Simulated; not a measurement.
# What DFT gives for Ba2CaOsO6

```
CELL_PARAMETERS angstrom
0.00000 4.24770 4.24770
4.24770 0.00000 4.24770
4.24770 4.24770 0.00000
ATOMIC_POSITIONS crystal
Ba 0.25000 0.25000 0.25000
Ba 0.75000 0.75000 0.75000
Ca 0.50000 0.50000 0.50000
Os 0.00000 0.00000 0.00000
O 0.76700 0.23300 0.23300
O 0.23300 0.76700 0.23300
O 0.23300 0.76700 0.76700
O 0.76700 0.23300 0.76700
O 0.23300 0.23300 0.76700
O 0.76700 0.76700 0.23300
```

Method: PBE, no spin polarisation; PAW, plane waves to 420 eV, 7×7×7 Γ-centred mesh, fermi-dirac occupations (width 0.0213 eV), atoms fixed.

- Charges: Bader charges in e: Ba +1.56, Ca +1.52, Os +2.27, O -1.15. In the mean Os gives up most and O takes most.
- Formation energy: -2.26 eV an atom against the elements' usual phases (free molecules for gases, crystals otherwise, with no correction for O₂ or N₂), so it is bound against them; other compounds may still compete. Relaxing would lower it.
- At the Fermi level: It is a metal, with about 7.9 states/eV a cell as the mean within 0.25 eV of the Fermi level, mostly Os d (51 %) and O p (42 %).
- Forces: The largest is on O5 (and as large on other atoms): 1.19 eV/Å, components (-1.19, 0.00, 0.00). It makes 0° with the line to a nearest neighbour, Os4 at 1.98 Å, pointing towards it.

Origin: a database entry at a rescaled volume. Caveats: many states at the Fermi level without spin polarisation, so a magnetic state may lie lower; the Fermi level lies in a narrow band between gaps, which spin or distortion may split; correlation that this level lacks may open a gap in such a compound.

The run behind this (10 atoms in its input) took 2.3 min on one thread (processor not recorded). The program was a development build.
